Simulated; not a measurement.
Theory: DFT PBEsol, scalar-relativistic, plane waves, PAW.

Plane waves to 420 eV, a k mesh through Γ of 12×8×8 on the computed 4-atom cell and Gaussian smearing (0.10 eV); no spin polarisation.

```
Mg Si
1.0
     3.08544    0.01564   -0.00863
     0.02468    4.90706    0.00109
    -0.01434    0.00114    5.14863
Mg Si
3 1
Direct
  0.94684 0.00427 0.65992
  0.00758 0.48618 0.33607
  0.55827 0.51771 0.82799
  0.48731 0.99184 0.17602
```

Is this geometry at equilibrium? Which atom feels the largest force?

It isn't. Atom 3 (Mg) feels (-0.63, -0.21, 0.57) eV/Å, 0.874 eV/Å in size.

Give all forces and the stress.

```json
{"atom": "Mg1", "Fx": "0.397", "Fy": "0.053", "Fz": "0.155"}
{"atom": "Mg2", "Fx": "0.213", "Fy": "0.148", "Fz": "-0.513"}
{"atom": "Mg3", "Fx": "-0.627", "Fy": "-0.213", "Fz": "0.570"}
{"atom": "Si4", "Fx": "0.018", "Fy": "0.012", "Fz": "-0.211"}
```
Stress (GPa, compression positive):
```
 1.45  0.15 -0.41
 0.15  0.40 -0.85
-0.41 -0.85 -0.19
```

Timing: the PBEsol single point behind this (4 atoms in its input) took 25 s (wall time) on one thread (processor not recorded). Launch command: `dft run input.yaml --threads 1 --pin off --max-ram 1331MiB --backend cpu --events-out ev --progress --plain --runs-dir out`. The program was a development build.
